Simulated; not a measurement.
# Li2O (Fm-3m): a series of runs

Aim: see how the results for Li2O move with the level of theory and the settings. Levels: PBE, LDA. Tasks: dielectric tensor, phonons, single point, equation of state.

Program: an electronic-structure code. These are calculated values, not measurements. Logs are shortened: lines on timing, memory, paths and dates and some standing lists are left out, and cuts for length are marked.

## 1. Starting point

The structure is cubic, space group Fm-3m (No. 225). The conventional cell has a = 4.654 Å, b = 4.654 Å, c = 4.654 Å, α = 90.00°, β = 90.00°, γ = 90.00°. O (site symmetry m-3m) is surrounded by 8 Li at 2.02 Å. Li (site symmetry -43m) is surrounded by 4 O at 2.02 Å.

The cell comes from a database or a generator and needn't be the stable form of this composition.

## 2. Dielectric tensor, PBE

Contents of input.yaml:

```yaml
crystal:
  lattice:
    - [0.0, 2.3268543819, 2.3268543819]
    - [2.3268543819, 0.0, 2.3268543819]
    - [2.3268543819, 2.3268543819, 0.0]
  atoms:
    - { symbol: O, position: [0.0, 0.0, 0.0] }
    - { symbol: Li, position: [0.25, 0.25, 0.25] }
    - { symbol: Li, position: [0.75, 0.75, 0.75] }
kpoints:
  mp_grid: { grid: [10, 10, 10] }
scf:
  occupations: { method: fixed }
hamiltonian:
  xc: pbe
  pseudopotentials: { kind: all_electron, datasets: crystal }
output: {}
dielectric: {}
```

Potentials or basis: all-electron PAW datasets made for the crystal.

Run with:

```console
> dft run input.yaml --threads 2 --pin off --max-ram 6144MiB --backend cpu --events-out ev --progress --plain --runs-dir out
```

What it wrote:

```text
Warning: RAYON_NUM_THREADS=2 ignored (pool sized by the plan → 2); use --threads N
hamiltonian.pseudopotentials.datasets: crystal makes datasets for this crystal and solves the spheres of its atoms anew in each pass: cutoff 400.0 eV, the density's 2000.0 eV; for an error of 0.50 meV an atom under PBE, 1.5 meV for the cell; an energy difference from a run of another recipe may be off by several times the error for the cell, under r2SCAN by more, where some 0.1 meV an atom stays at smaller errors; in a run that uses the all-electron wave functions in the spheres, carries its plane waves along with the cell (elastic.basis: deformed) or is on a recipe of such a run or, without exact exchange, of a hybrid, they include no finite-basis correction of the energy (for plane waves above the cutoff): energies differ from those of runs with it by up to 1.1 meV an atom at a dataset_error of 0.2 meV (4 under r2SCAN), and by more at a larger error or with an open f shell (one dataset_recipe, of a run without it, keeps both alike, but for a hybrid, which always has it); Li in spheres of 0.958 Å, 1 of its electrons in bands, 2 on its site; O in spheres of 1.053 Å, 6 of its electrons in bands; only band paths and densities of states list, in semicore columns, the levels of the semicore shells that are solved separately: 1s of Li
Engine: dft, x86_64-unknown-linux-gnu
Pseudopotentials: kind: all_electron
Pseudopotential: O, paw, valence charge 6, recommended cutoff 400 eV (normal), crystal/all_electron/pbe/scalar/gaussian/O, Koelling and Harmon's equation, gaussian nucleus
Pseudopotential: Li, paw, valence charge 3, recommended cutoff 400 eV (normal), crystal/all_electron/pbe/scalar/gaussian/Li, Koelling and Harmon's equation, gaussian nucleus
Functional definition: PBE
  parameter kappa = 0.804
  parameter beta = 0.06672455060314922
  exchange = pbe_x(kappa = kappa, mu = beta*pi^2/3)
  correlation = pbe_c(beta = beta)
davidson cushion auto → on  (no smearing: the cushion is to keep the highest requested band from converging to the state above it; pin scf.eigensolver.cushion to override)
Crystal: 3 atoms, lattice volume = 25.196 Å³
Basis set: ecut = 400 eV, 459 PW (Γ), exchange–correlation on 48×48×48 points (8 copies of the dense FFT grid, shifted against one another)
Bands: 8, of which v1, the nominal top of the filled ones, is band 4 counted from 1 (3 counted from 0)
Symmetry: 48 space group operations
k-points: 102 of 1000 (irreducible under 8 space group operations, time reversal used)
Non-local potential: O, projectors of the file, l = 0: 1, l = 1: 2
Non-local potential: Li, projectors of the file, l = 0: 1, l = 1: 1
PAW form: soft (Blöchl's): semilocal exchange-correlation on the pseudo side does not see the compensation charge
PAW one-centre angular grid: O, 110 points (default); XC on its mesh's 1961 points in the sphere
PAW one-centre angular grid: Li, 110 points (default); XC on its mesh's 2001 points in the sphere
Initial density: superposition of atomic densities (neutral atoms: chi_scale 0, normalization atom)
Initial wavefunctions: pseudopotential atomic-orbital guess
Functional: x = pbe(κ = 0.804, μ = 0.2195149727645171), c = pbe(β = 0.06672455060314922)
iter 1 solved again at ethr=6.66e-2 eV; its pass at ethr=1.00e-1 eV (dr2=5.33e0 eV) is discarded
SCF iter   1: F=—  HF=-2462.505470 eV  |F-HF|=—  |Δ(HF+E_count)|=         —  Δρ=1.44e-1  dr2=6.14e0  ethr=6.66e-2  ⟨swp⟩=2.5  Hψ=5939  notcnv=0
preconditioner: auto → none  [insulator: Δε(μ)=7.325 eV  Ē_g=17.528 eV  n_scr=0 (ndim 8)  ℏωp=20.9 eV  f_vac=0.000  ε∞_Penn≈2.4]
SCF iter   2: F=—  HF=-2461.407936 eV  |F-HF|=—  |Δ(HF+E_count)|=    1.10e0  Δρ=1.13e-1  dr2=2.10e0  ethr=6.66e-2  ⟨swp⟩=3.0  Hψ=2325  notcnv=0
iter 3 solved again at ethr=1.26e-3 eV; its pass at ethr=2.63e-2 eV (dr2=1.01e-1 eV) is discarded
SCF iter   3: F=—  HF=-2460.808050 eV  |F-HF|=—  |Δ(HF+E_count)|=   6.00e-1  Δρ=1.87e-2  dr2=1.03e-1  ethr=1.26e-3  ⟨swp⟩=2.0  Hψ=4631  notcnv=0
SCF iter   4: F=—  HF=-2460.803868 eV  |F-HF|=—  |Δ(HF+E_count)|=   4.18e-3  Δρ=2.85e-3  dr2=2.05e-3  ethr=1.26e-3  ⟨swp⟩=2.0  Hψ=2042  notcnv=0
SCF iter   5: F=—  HF=-2460.803363 eV  |F-HF|=—  |Δ(HF+E_count)|=   5.05e-4  Δρ=5.67e-4  dr2=7.29e-5  ethr=2.57e-5  ⟨swp⟩=2.8  Hψ=2656  notcnv=0  defer=3
SCF iter   6: F=—  HF=-2460.803326 eV  |F-HF|=—  |Δ(HF+E_count)|=   3.68e-5  Δρ=7.81e-5  dr2=7.77e-7  ethr=9.11e-7  ⟨swp⟩=3.2  Hψ=2612  notcnv=0  defer=3
SCF iter   7: F=—  HF=-2460.803326 eV  |F-HF|=—  |Δ(HF+E_count)|=   1.70e-7  Δρ=1.17e-5  dr2=4.83e-8  ethr=9.72e-9  ⟨swp⟩=4.2  Hψ=3464  notcnv=0  defer=7
SCF iter   8: F=—  HF=-2460.803326 eV  |F-HF|=—  |Δ(HF+E_count)|=   2.16e-7  Δρ=1.45e-6  dr2=2.61e-10  ethr=6.04e-10  ⟨swp⟩=4.4  Hψ=2870  notcnv=0  defer=17
SCF iter   9: F=-2460.803326 eV  HF=-2460.803326 eV  |F-HF|=2.73e-12  |Δ(HF+E_count)|=  4.53e-10  Δρ=4.40e-7  dr2=3.74e-11  ethr=3.26e-12  ⟨swp⟩=5.1  Hψ=3701  notcnv=0  defer=30  reapply=25
SCF 1 converged in 9 iterations: F = -2460.803326 eV  dr2 = 3.74e-11
the response reads at least the filled bands of the reference SCF and the lowest empty band at each k-point, and that SCF's band table does not vouch for those bands. The notice of the band table in this run's record says why
NSCF: frozen V_eff on 2 k-points
DFPT response loops at Γ: preconditioner auto → none (the input reference at scf.mixing.eps_inf says where Resta's filter doesn't serve); β = 0.50; Broyden in place of MSR1
SCF converged after 9 iterations
Free energy (F): -2460.803326 eV
Harris-Foulkes:  -2460.803326 eV  (|F-HF|=2.73e-12)
Internal energy: -2460.803326 eV  (E = F + TS)
E sigma→0 (E₀):  -2460.803326 eV
Past the cutoff: waves up to 1.5 times it would add -0.000097 eV an atom, which no energy here includes
By the cutoff:   a pressure is off by up to 0.015 GPa (6 times that energy over an atom's volume, and 0.004 GPa: a bound that held against runs at twice the plane waves)
Past the cutoffs: a stress includes 0.0092 GPa for waves and charges beyond them
In the spheres:  the bands' charges fall short by 5.2e-7 e at most (sound up to 1e-3), those of shells solved beside the bands by 4.5e-7 e (sound up to 5e-4)
Fermi energy:    2.620782 eV
--- Per-component energies (eV) ---
  E_band       = -16.582888
  E_kinetic    = 125.983650
  E_local      = -551.835510  (includes V_loc(G=0)·N_el)
  E_nonlocal   = -17.713717
  E_hartree    = 182.390142
  E_xc         = -69.848438
  E_vxc        = -91.530949  (∫ρ·V_xc dr)
  E_paw        = -2546.336696  (= ΣΔE_a)
  E_vpaw       = -765.539125  (= ΣTr[D̂ρ^β])
  E_ewald      = -502.715121
  E_smearing   = -0.000000  (= −TS)
  E_closure    = 919.272363  (closes the sum)
  Σ components = -2460.803326   (vs F -2460.803326, Δ=0.00e0)
  The terms above E_closure are by the made datasets' own strengths, without shells solved beside the bands.
--- Band table (eV; the first three rows and the last of 102) ---
  k-point 0: bands = ["-12.7813", "2.6208", "2.6208", "2.6208", "7.7219", "14.4254", "14.4254", "14.4254"]
  k-point 1: bands = ["-12.7624", "2.2855", "2.5749", "2.5749", "7.9995", "14.4341", "14.5676", "14.5676"]
  k-point 2: bands = ["-12.7112", "1.5176", "2.4597", "2.4597", "8.6961", "14.3356", "14.8324", "14.8324"]
  k-point 101: bands = ["-12.5085", "0.8889", "1.1236", "1.1967", "9.4060", "13.2554", "16.3010", "16.6393"]
--- Dielectric response (ions clamped): 1 representative field direction + reference, on 102 of 1000 k-points (Σ response iterations 10) ---
  k mesh reduced under 8 symmetry operations, with k and −k counted as one. Each operation leaves every solved perturbation unchanged. A smaller set is not considered because the run solves the response to a homogeneous field
  ε∞ (high-frequency dielectric tensor):
        2.925744    -0.000000    -0.000000
        0.000000     2.925744    -0.000000
        0.000000     0.000000     2.925744
  Born effective charges Z* (e; rows j = field, columns β = displacement):
    site 0:
        -1.81651   -0.00000    0.00000
         0.00000   -1.81651    0.00000
         0.00000    0.00000   -1.81651
    site 1:
         0.90825    0.00000   -0.00000
        -0.00000    0.90825   -0.00000
         0.00000   -0.00000    0.90825
    site 2:
         0.90825    0.00000   -0.00000
        -0.00000    0.90825   -0.00000
         0.00000   -0.00000    0.90825
  Z* charge neutrality: 7.054e-5 e pre-enforcement
  k-mesh period / interband length: 32.9 Å / 1.12 Å = 29.38 at k = (0.0000, 0.0000, 0.0000), direct gap 5.101 eV — 14 or more, which is no proof of convergence
```

Wall time 12 s (2 threads of Intel Xeon 6975P-C (Granite Rapids), shared host); peak memory 0.8 GiB.

What came out:

```yaml
Free_energy: -2460.8033 eV
Band_gap_on_the_k_mesh: 4.94 eV, indirect (least direct gap 5.10 eV)
Electronic_dielectric_tensor_diagonal: 2.93
Born_charges_mean_of_the_diagonal: O -1.82; Li +0.91 e
```

Electronic dielectric tensor:
```
2.93 0.00 0.00
0.00 2.93 0.00
0.00 0.00 2.93
```

Born effective charge tensors (e):
atom 1, O
```
-1.82  0.00  0.00
 0.00 -1.82  0.00
 0.00  0.00 -1.82
```
atom 2, Li
```
0.91 0.00 0.00
0.00 0.91 0.00
0.00 0.00 0.91
```
atom 3, Li
```
0.91 0.00 0.00
0.00 0.91 0.00
0.00 0.00 0.91
```

A k mesh can miss the band edges. A hybrid or GW would open this gap; PBE tends to underestimate it.

(Part 1 of 2 ends here.)
